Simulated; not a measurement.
CuPt:

```
Pt Cu
1.0
     1.36230    0.78652    4.24445
    -1.36230    0.78652    4.24445
     0.00000   -1.57305    4.24445
Pt Cu
1 1
Direct
  0.50000 0.50000 0.50000
  0.00000 0.00000 0.00000
```

The cell comes from a database or a generator and needn't be the stable form of this composition.

Program: an electronic-structure code. Alike in all runs: potentials or basis built-in PAW; cell as given; cutoff (eV) 420.

Question: Order these runs on this cell by their pressure, lowest first.
A. level RPBE; spin off; k mesh 11 × 11 × 11; smearing fermi-dirac 0.05 eV; points for each segment of the path 14
B. level PBE; spin off; k mesh 11 × 11 × 11; smearing gaussian 0.028 eV
C. level PBEsol; spin SOC, no magnetisation; k mesh 8 × 8 × 8; smearing fermi-dirac 0.05 eV; points for each segment of the path 14

Answer: C (-3.9 GPa), B (5.6 GPa), A (10.2 GPa).

Caveats: the PAW data sets come from PBE, with cores solved anew for the run's functional, which leaves a small shift of forces and pressure (some runs).

Wall-clock times with 2 atoms in the input: PBE single point, 8.1 s; RPBE band structure, 11 s; PBEsol band structure with spin-orbit coupling, 54 s. They ran on 2 threads of Intel Xeon at 2.5 GHz (Skylake/Cascade Lake). Each time covers all that its run computed. The hosts were shared, and the program was a development build.
